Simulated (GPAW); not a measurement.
Crystal: MgBr2.

```xyz
3
Lattice="3.8100 0.0000 0.0000 -1.9050 3.2996 0.0000 0.0000 0.0000 6.2600" Properties=species:S:1:pos:R:3 pbc="T T T"
Br    1.9050    1.0999    4.6950
Br    0.0000    2.1997    1.5650
Mg    0.0000    0.0000    0.0000
```

Program: GPAW 26.7.0. Alike in all runs: task band structure; cell as given; cutoff (eV) 800; smearing fermi-dirac 0.05 eV.

**Question.** Order these runs on this cell by their band gap on the k mesh, lowest first.
A. level r2SCAN; potentials or basis GPAW PAW data sets (gpaw-data 1.2.1), pw; spin off; k mesh 7 × 7 × 4; band points 60
B. level PBEsol; potentials or basis PAW data sets generated in the run's folder for this functional, pw; spin off; k mesh 7 × 7 × 4; band points 60
C. level PBEsol; potentials or basis PAW data sets generated in the run's folder for this functional, pw; spin SOC, no magnetisation; k mesh 8 × 8 × 5; band points 80; spin axis theta (degrees) 54.7; spin axis phi (degrees) 45; soc after scf second variation

**Answer.** C (3.95 eV), B (4.13 eV), A (5.12 eV).

Caveats: spin-orbit coupling was added after a scalar SCF, so levels and gaps hold it while energy, forces, pressure and moments don't (some runs); this program's spin-orbit splittings come out too wide for heavy elements (some runs).

A k mesh can miss the band edges.

Not every run made on this cell is shown here.

Wall-clock times with 3 atoms in the input: PBEsol band structure (2 runs), 53 s to 4 min each; r2SCAN band structure, 5.8 min. They ran on one thread of various AMD EPYC, Arm Neoverse and Intel Xeon processors. Each time covers all that its run computed. The hosts were shared with other jobs.
